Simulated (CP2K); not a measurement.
Crystal: ScS.

```
Sc S
1.0
     3.65291    0.00000    0.00000
     1.82646    3.16352    0.00000
     1.82646    1.05451    2.98259
Sc S
1 1
Direct
  0.50000 0.50000 0.50000
  0.00000 0.00000 0.00000
```

Base run:

| Item | Value |
| --- | --- |
| Program | CP2K 2026.2 |
| Functional | HLE16 |
| Potentials or basis | POTENTIAL_UZH Sc GTH-PBE-q11, S GTH-PBE-q6; TZVP-MOLOPT-PBE-GTH basis |
| Density cutoff | 9184 eV |
| k mesh | 9 × 9 × 9 |
| Occupations | fermi-dirac, width 0.05 eV |
| Spin | no spin polarisation |

Its results: band gap on the k mesh none (metal or under the smearing width); pressure -13.2 GPa.

Task: The run is repeated on the same cell with these changes: functional from HLE16 to LDA. What comes out?

Result: Band gap on the k mesh none (metal or under the smearing width); pressure -3.5 GPa.

Caveats: the potentials were made for another functional, which shifts forces and pressure; the basis of atomic orbitals isn't converged, which shifts pressures, moduli and gaps; the potentials were made for a functional far from this one (some runs).

Wall time of the runs with 2 atoms in the input: LDA band structure, 47 s; HLE16 single point, 61 s. They ran on one thread of Arm Neoverse V2. Launch command of the longer: `OMP_NUM_THREADS=1 cp2k.psmp -i scs_scf.inp -o scs_scf.out`. Each time covers all that its run computed. The hosts were shared with other jobs, which can slow a run.
